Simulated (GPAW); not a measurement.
A run of GPAW 26.7.0 is set up as follows.

File run.py:

```python
import numpy as np
from ase.dft.bandgap import bandgap
from ase.io import read, write
from ase.units import GPa
from gpaw import GPAW, PW
from gpaw.spinorbit import soc_eigenstates

atoms = read('POSCAR')

calc = GPAW(mode=PW(600),
            xc='MGGA_X_SCAN+MGGA_C_SCAN',
            kpts={'size': (6, 6, 3), 'gamma': True},
            occupations={'name': 'fermi-dirac', 'width': 0.05},
            nbands=18,
            convergence={'density': 1e-05, 'energy': 1e-05},
            maxiter=150,
            txt='gpaw.txt')
atoms.calc = calc
energy = atoms.get_potential_energy()
forces = atoms.get_forces()
stress = atoms.get_stress()
calc.write('gs.gpw')
write('result.traj', atoms)
print(f'Energy: {energy:.6f} eV')
print('Forces (eV/A):')
print(forces.round(4))
print('Stress (GPa):', (stress / GPa).round(3))
print('Fermi level:', round(calc.get_fermi_level(), 4), 'eV')
print(f'Gap: {bandgap(calc)[0]:.4f} eV, direct: {bandgap(calc, direct=True)[0]:.4f} eV')

path = atoms.cell.bandpath('GMKGALHA,LM,KH', npoints=100, eps=1e-4)
bs_calc = calc.fixed_density(kpts=path, symmetry='off', nbands=33,
                             convergence={'bands': 'CBM+6.0', 'eigenstates': 1e-6}, txt='bands.txt')
bs = bs_calc.band_structure()
bs.write('bs.json')
print(f'Gap on the path: {bandgap(bs_calc)[0]:.4f} eV')

soc = soc_eigenstates(bs_calc, theta=90, phi=0, ignore_xc_potential=True)
np.savetxt('soc_bands.dat', soc.eigenvalues(), fmt='%.4f')
mesh = soc_eigenstates('gs.gpw', theta=90, phi=0, ignore_xc_potential=True)
np.savetxt('soc_mesh.dat', mesh.eigenvalues(), fmt='%.4f')
print('Fermi level with spin-orbit coupling:', round(mesh.fermi_level, 4), 'eV')
```

File POSCAR:

```
GaP
1.0
    3.8417188846      0.0000000000      0.0000000000
   -1.9208594423      3.3270261483      0.0000000000
    0.0000000000      0.0000000000      6.3329327300
Ga P
2 2
Direct
    0.3333333333      0.6666666667      0.0000544900
    0.6666666667      0.3333333333      0.5000544900
    0.3333333333      0.6666666667      0.3739455100
    0.6666666667      0.3333333333      0.8739455100
```

Potentials or basis: GPAW PAW data sets (gpaw-data 1.2.1), pw.

The run is started by

```sh
$ OMP_NUM_THREADS=1 python run.py
```

(1) What does it give for the band gap on the k mesh?

(2) What does it give for the band gap along the path?

(3) Predict the largest force.

## Answers

(1) 1.71 eV, direct.

(2) 1.71 eV, direct.

(3) 0.012 eV/Å.

Caveat: spin-orbit coupling was added after a scalar SCF, so levels and gaps hold it while energy, forces, pressure and moments don't; this program's spin-orbit splittings come out too wide for heavy elements; the PAW data sets were made with another functional, which shifts forces and pressure a little.

Cost: the SCAN band structure behind this (4 atoms in its input) took 4.6 min (wall time) on one thread of Arm Neoverse V1. The host was shared with other jobs, which can slow a run.
